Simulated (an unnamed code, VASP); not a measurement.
MgSe in VASP and in the unnamed code

```
Se Mg
1.0
     4.22147    0.00000    0.00000
    -2.11073    3.65590    0.00000
     0.00000    0.00000    6.81672
Se Mg
2 2
Direct
  0.32686 0.66897 0.37520
  0.65941 0.32376 0.87127
  0.32781 0.66311 0.99735
  0.67157 0.34118 0.50094
```

Change from the starting cell: atoms moved at random, drawn with an rms of 0.05 Å.

Alike in both runs: task single point; functional PBE; k mesh 7 × 7 × 4; occupations fermi-dirac, width 0.05 eV; no spin polarisation.

|  | VASP | unnamed code |
| --- | --- | --- |
| version | VASP 6.6.1 | unnamed code |
| potentials or method | VASP PAW PBE potentials, release 64 (Se, Mg) | unnamed-code PAW |
| plane-wave cutoff (eV) | 520 | 420 |
| valence electrons in the cell | 16 | 52 |

|  | VASP | unnamed code | unnamed code less VASP |
| --- | --- | --- | --- |
| gap on the k mesh at the Fermi level (eV) | 2.67 | 2.67 | +0.007 |
| least direct gap on the mesh (eV) | 2.67 | 2.67 | +0.007 |
| pressure (GPa) | 1.1 | 1.2 | +0.05 |
| largest component of the traceless stress (GPa) | 0.63 | 0.63 | -0.007 |
| rms of the force components (eV/Å) | 0.155 | 0.154 | -0.0004 |

Atom by atom the forces differ by 0.000 eV/Å (rms over components). The two sets of potentials don't hold the same shells in valence.

Caveats: odd divisions of the mesh miss points on the zone boundary, where band edges often lie, so the gap on the mesh can be too wide (unnamed code).

Cost of the runs:

|  | VASP | unnamed code |
| --- | --- | --- |
| wall time | not given | 15 s |
| run on | 1 core | 2 threads |
| processor | Intel Xeon Platinum 8375C (Ice Lake) | Arm Neoverse V2 |
| launch command | `mpirun -np 1 vasp_std > vasp.out` | `dft run input.yaml --threads 2 --pin off --max-ram 5120MiB --backend cpu --events-out ev --progress --plain --runs-dir out` |

Each time is that of a single run on a shared host, so it is rough. A run may also have computed things that aren't shown. The unnamed code was a development build. These times show the scale of the cost.
